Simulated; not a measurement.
Input and command of a calculation (plane waves; scalar-relativistic PAW potentials unless the input names others):

```yaml
crystal:
  lattice:
    - [0.0, 3.2546554836, 3.2546554836]
    - [3.2546554836, 0.0, 3.2546554836]
    - [3.2546554836, 3.2546554836, 0.0]
  atoms:
    - { symbol: Mg, position: [0.0, 0.0, 0.0] }
    - { symbol: Te, position: [0.75, 0.75, 0.75] }
basis:
  ecutwfc: "40 Ry/bohr"
kpoints:
  mp_grid: { grid: [8, 8, 8] }
hamiltonian:
  xc: pbe
scf:
  occupations: { method: gaussian, width: 0.02 }
  max_iter: 50
output:
  forces: true
  eigenvalues: true
  stress: true
```

```bash
dft run input.yaml --threads 1 --pin off --max-ram 2560MiB --backend cpu --events-out ev --progress --plain --runs-dir out
```

Will this input run?

The program refuses it, because of a cutoff in the wrong unit (basis.ecutwfc: 420 → "40 Ry/bohr"). With the sound run's settings it is accepted.

Abridged log:
```
Error: YAML parse error: error: line 10 column 12: unknown unit factor `Ry/bohr`
  --> <input>:10:12
   |
 8 |     - { symbol: Te, position: [0.75, 0.75, 0.75] }
 9 | basis:
10 |   ecutwfc: "40 Ry/bohr"
   |            ^ unknown unit factor `Ry/bohr`
11 | kpoints:
12 |   mp_grid: { grid: [8, 8, 8] }
   |
```